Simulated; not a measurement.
**AgBr: a single-point run**

Wanted: a converged single-point run for AgBr, and a check of what comes out. The structure is shown as the input types it.

Method: DFT, r2SCAN, all-electron LAPW, scalar-relativistic.

1 further run of the same task is left out (set aside as unsound or not needed). Runs told in other sessions of the task aren't counted.

**Experimental background.**

The firmest quantities here are the spin-orbit separations in X-ray photoemission from powders, since a rigid shift of the energy scale leaves them unchanged. The Br 3d separation is about 1.1 eV in a hydrothermal powder with metallic silver at its surface [4] and about 1.2 eV in solvothermal microcrystals made from LiBr with PVP [3]. The latter also give an Ag 3d separation of 6.0 eV [3].

The absolute Br 3d₅/₂ and 3d₃/₂ binding energies differ more: 67.9 and 69.0 eV for the hydrothermal powder [4], against 66.8 and 68.0 eV for the microcrystals, referred to C 1s at 284.6 eV [3]. Charge referencing may account for much of the offset. On the same scale, the microcrystals give Ag 3d₅/₂ at 367.5 eV and 3d₃/₂ at 373.5 eV, assigned to Ag⁺ in AgBr or Ag₂O [3]. The spin-orbit labels printed in [3] are interchanged and are corrected here.

For the optical gap, an absorption edge near 470 nm in precipitated particles converts to 2.64 eV [2], close to the usual indirect gap of about 2.6 eV. Lattice vibrations lower this gap relative to a static-lattice calculation.

Two gap values are more doubtful. Diffuse reflectance of microcrystals made from KBr gives about 2.40 eV [3], which is low for AgBr. A Tauc plot of (Ahν)² for a precipitated powder gives 2.60 eV [1], but that form presumes direct transitions, which in AgBr begin far higher.

Sources

[1] "Hydrothermal and Co-Precipitation Combined with Photo-Reduced Preparation of Ag/AgBr/MgBi2O6 Composites for Visible Light Degradation Toward Organics" (2024, doi:10.3390/nano14231865)
[2] "Magnetically Separable Fe3O4/AgBr Hybrid Materials: Highly Efficient Photocatalytic Activity and Good Stability" (2015, doi:10.1186/s11671-015-0952-x)
[3] "Shape tailoring of AgBr microstructures: effect of the cations of different bromide sources and applied surfactants" (2021, doi:10.1039/d0ra09144h)
[4] "Photocatalytic degradation of 2,4-dichlorophenol using nanomaterials silver halide catalysts" (2024, doi:10.1007/s11356-024-31921-1)

The runs below aren't set against these values.

**1. The structure to begin with**

The structure is cubic, space group Fm-3m (No. 225). The conventional cell has a = 5.772 Å, b = 5.772 Å, c = 5.772 Å, α = 90.00°, β = 90.00°, γ = 90.00°. Ag (site symmetry m-3m) is surrounded by 6 Br at 2.89 Å. Br (site symmetry m-3m) is surrounded by 6 Ag at 2.89 Å.

Coordinates:

```
Ag Br
1.0
     0.00000    2.88605    2.88605
     2.88605    0.00000    2.88605
     2.88605    2.88605    0.00000
Ag Br
1 1
Cartesian
  2.8861 2.8861 2.8861
  0.0000 0.0000 0.0000
```

**2. The run**

input.yaml

```yaml
crystal:
  lattice:
    - [0.0, 2.88605, 2.88605]
    - [2.88605, 0.0, 2.88605]
    - [2.88605, 2.88605, 0.0]
  atoms:
    - { symbol: Ag, position: [0.5, 0.5, 0.5] }
    - { symbol: Br, position: [0.0, 0.0, 0.0] }
kpoints:
  mp_grid: { grid: [7, 7, 7] }
  band_path:
    path:
      - [0.0, 0.0, 0.0]
      - [0.5, 0.0, 0.5]
      - [0.625, 0.25, 0.625]
      - [0.375, 0.375, 0.75]
      - [0.0, 0.0, 0.0]
      - [0.5, 0.5, 0.5]
      - [0.5, 0.25, 0.75]
      - [0.5, 0.0, 0.5]
    npoints: 5
scf:
  occupations: { method: fermi_dirac, width: 1.0 }
  max_iter: 50
hamiltonian:
  xc: r2scan
  pseudopotentials: { kind: all_electron, lapw: { basis_error: 0.0005 } }
output:
  forces: true
  stress: true
  eigenvalues: true
```

The run is started by

```
dft run input.yaml --threads 1 --pin off --max-ram 2048MiB --backend cpu --events-out ev --progress --plain --runs-dir out
```

What happens when this is run?

The program finished normally. Convergence says nothing about whether the input makes sense.

The suspect setting: scf.occupations.width is 1.0. The width is far wider than usual, so occupations near the Fermi level are blurred and the entropy term grows. A Fermi-Dirac width of 1 eV is an electron temperature of 11600 K.

The test: set scf.occupations.width to 0.02.

Run times: of two timed runs behind this (inputs of 2 atoms), the shorter took 8.4 s of wall time and the longer 11 s, on one thread of Intel Xeon 6975P-C (Granite Rapids). The hosts were shared, and the program was a development build.
